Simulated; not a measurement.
Wanted: the native input for a run.

```yaml
Task: single point
Functional: PBE
Potentials_or_basis: all-electron LAPW, scalar-relativistic
Cutoff: 192 eV (chosen from the basis error)
Basis_error_allowed: 0.001 eV/atom
k_mesh: 8 × 8 × 5
Occupations: fermi-dirac, width 0.05 eV
Spin: no spin polarisation
```

The system is MgBr2.

```xyz
3
Lattice="3.8100 0.0000 0.0000 -1.9050 3.2996 0.0000 0.0000 0.0000 6.2600" Properties=species:S:1:pos:R:3 pbc="T T T"
Br    1.9050    1.0999    4.6950
Br    0.0000    2.1997    1.5650
Mg    0.0000    0.0000    0.0000
```

The input as run:

input.yaml

```yaml
crystal:
  lattice:
    - [3.81, 0.0, 0.0]
    - [-1.905, 3.2995567884, 0.0]
    - [0.0, 0.0, 6.26]
  atoms:
    - { symbol: Br, position: [0.6666666667, 0.3333333333, 0.75] }
    - { symbol: Br, position: [0.3333333333, 0.6666666667, 0.25] }
    - { symbol: Mg, position: [0.0, 0.0, 0.0] }
kpoints:
  mp_grid: { grid: [8, 8, 5] }
scf:
  occupations: { method: fermi_dirac, width: 0.05 }
hamiltonian:
  xc: pbe
  pseudopotentials: { kind: all_electron, lapw: { basis_error: 0.001 } }
output:
  forces: true
  stress: true
  eigenvalues: true
  populations: true
```

Potentials or basis: all-electron LAPW, scalar-relativistic.

The run is started by

```sh
$ dft run input.yaml --threads 2 --pin off --max-ram 6144MiB --backend cpu --events-out ev --progress --plain --runs-dir out
```

It gave:

```yaml
Pressure: 0.8 GPa
Largest_force: 0.346 eV/Å
Band_gap_on_the_k_mesh: 4.27 eV, direct
Loewdin_charges: Br -0.61; Mg +1.42 e
```

Caveat: the atomic charges don't sum to the cell's charge; an odd mesh through Γ misses points on the zone boundary, where band edges often lie; the cell's inner coordinates are idealised or old, which leaves forces on the atoms; this functional lacks dispersion, which binds the layers, so the pressure and a relaxed spacing across them are unreliable.

It took 9.9 s on 2 threads of Arm Neoverse V1, on a shared host, peak memory 0.35 GiB.
